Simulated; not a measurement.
Runs of the program on Ra. It takes space group Im-3m (No. 229, cubic). The conventional cell has a = 5.148 Å, b = 5.148 Å, c = 5.148 Å, α = 90.00°, β = 90.00°, γ = 90.00°. Around Ra (site symmetry m-3m) lie 8 Ra at 4.46 Å.

| task | level | potentials or basis | spin | fixed moment (μB) | cell | k mesh | cutoff (eV) | smearing | optics k mesh | broadening | moments locked | other functionals evaluated on the density | basis error allowed | other keys | mesh quality | gap on the mesh (eV) | pressure (GPa) | moment (μB) |
| --- | --- | --- | --- | --- | --- | --- | --- | --- | --- | --- | --- | --- | --- | --- | --- | --- | --- | --- |
| single point | revPBE+D3(BJ) | all-electron LAPW, relativistic spinors | SOC, no magnetisation | - | cell strained at random at fixed volume | 5 × 5 × 5 | 73 | methfessel-paxton 0.05 eV | - | - | - | - | 0.001 eV/atom | - | coarse | none | -0.1 | - |
| elastic constants | RPBE-LYP | all-electron LAPW, scalar-relativistic | off | - | as given | 5 × 5 × 5 | 71 | gaussian 0.05 eV | - | - | - | - | 0.002 eV/atom | - | coarse | none | 1.4 | - |
| optical spectrum | r2SCAN+rVV10 | all-electron PAW datasets made for the crystal | collinear, random start | - | volume scaled by 1.25 | 7 × 7 × 7 | 290 | tetrahedron | 10 × 10 × 10 | 0.15 eV | - | - | - | - | not flagged | none | - | 0.00 |
| band structure | PBEsol+D4 | all-electron LAPW, scalar-relativistic | collinear, random start, moments held on the sites | - | as given | 7 × 7 × 7 | 72 | gaussian 0.05 eV | - | - | each atom's moment, at its start value | - | 0.001 eV/atom | - | not flagged | - | - | 0.77 |
| elastic constants | PBEsol+D3(BJ)+ATM | all-electron LAPW, scalar-relativistic | collinear, ferromagnetic start | 1.0 | as given | 5 × 5 × 5 | 77 | fermi-dirac 0.1 eV | - | - | - | - | 0.001 eV/atom | - | not flagged | - | -0.8 | - |
| single point | PBE exchange only | all-electron LAPW, scalar-relativistic | off | - | volume scaled by 1.15 | 7 × 7 × 7 | 64 | fermi-dirac 0.1 eV | - | - | - | LDA, PBE, PBEsol | 0.001 eV/atom | - | not flagged | none | (a) | - |
| single point | r2SCAN0+D3(BJ) | all-electron PAW datasets made for the crystal | off | - | cell strained at random at fixed volume | 3 × 3 × 3 | 260 | fermi-dirac 0.05 eV | - | - | - | - | - | - | coarse | none | -0.6 | - |
| electric field gradients | r2SCAN+D3(BJ) | all-electron PAW datasets made for the crystal | off | - | cell stretched | 7 × 7 × 7 | 260 | fermi-dirac 0.005 eV | - | - | - | - | - | scf.occupations.method = fermi_dirac; scf.occupations.width = 0.005 | not flagged | none | -0.6 | - |

Estimate the missing entries.

(a) 1.3.

Caveats: some runs use coarse meshes; spin-orbit coupling is left out, which moves the levels of the heavy elements (some runs); pairwise dispersion overbinds metals, which lowers pressure and volume (some runs); the k mesh is thin for a metal, which can move the energy by tens of meV per atom (some runs); the elastic tensor has a negative eigenvalue, so either the cell is unstable as it stands or the mesh is too thin (some runs); the dispersion damping was fitted for another functional or another form of the correction (some runs); local fields are left out (some runs); the program warned that the printed levels may be off, so bands, gaps and densities of states are rough (some runs).

A k mesh can miss the band edges, and rows without SOC leave out spin-orbit coupling on Ra.

A gap of «none» marks a metal or a gap under the smearing width.

The runs don't all hold the same shells in valence.

Runs at the PBE level aren't shown here.

Timing: 8 timed runs behind this took 2.1 s to 2 min of wall time each (median 22 s), on one thread of Intel Xeon Platinum 8375C (Ice Lake). Of these: RPBE-LYP elastic-constant run, 12 s; PBEsol+D4 band structure, 16 s; revPBE+D3(BJ) single point with spin-orbit coupling, 42 s; r2SCAN0+D3(BJ) single point, 2 min. Launch command: `dft run input.yaml --threads 1 --pin off --max-ram 2560MiB --backend cpu --events-out ev --progress --plain --runs-dir out`. This isn't a like-for-like benchmark. The hosts were shared, and the program was a development build.
